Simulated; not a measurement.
Working through a phonon calculation by linear response of GeSe, space group Fm-3m

Program: an electronic-structure code, Python API.

Contents of `gese.xyz`:
```text
2
Lattice="0.0 2.80845366 2.80845366 2.80845366 0.0 2.80845366 2.80845366 2.80845366 0.0" Properties=species:S:1:pos:R:3 pbc="T T T"
Ge    0.00000000    0.00000000    0.00000000
Se    2.80845366    2.80845366    2.80845366
```

The cells in order, each with its output:

```python
from pathlib import Path

import dft as az
import numpy as np
```

```python
crystal = az.Crystal.from_extxyz("gese.xyz")
```

```python
crystal.resolved().tree()["lattice"]
```

    ((0.0, 2.80845366, 2.80845366), (2.80845366, 0.0, 2.80845366), (2.80845366, 2.80845366, 0.0))

```python
job = (
    crystal.calculation()
    .functional("pbesol")
    .occupations("fixed")
    .basis(420)
    .kpoints(6, 6, 6)
    .phonons("dfpt", points=[(0, 0, 0), (0, 0, 0.5)])
)
result = job.run(threads=1, runs_dir="runs")
ph = result.phonons
```

```python
for q in ph.qpoints:
    thz = np.asarray(q.omega_inv_cm) / 33.35641
    print("q = ({:.2f}, {:.2f}, {:.2f})".format(*q.q_frac), np.round(thz, 2) + 0.0, "THz")
```

    q = (0.00, 0.00, 0.00) [-3.6 -3.6 -3.6  0.   0.   0. ] THz
    q = (0.00, 0.00, 0.50) [2.87 2.87 3.98 3.98 4.45 5.11] THz

What to keep in mind:
- The cell isn't relaxed first, so the values belong to this volume.
- A negative frequency stands for an imaginary mode.
- No non-analytic term is added, so at the zone centre the longitudinal optical modes of a polar crystal aren't split off.
- The structure comes from a database of computed cells and needn't be a stable or known phase.
- The structure is taken as given; imaginary modes can come from an unrelaxed or unstable start.
- Timing: 35 s on 1 thread of Intel(R) Xeon(R) Platinum 8259CL CPU @ 2.50GHz (Skylake/Cascade Lake) (shared host), peak memory 0.59 GiB.
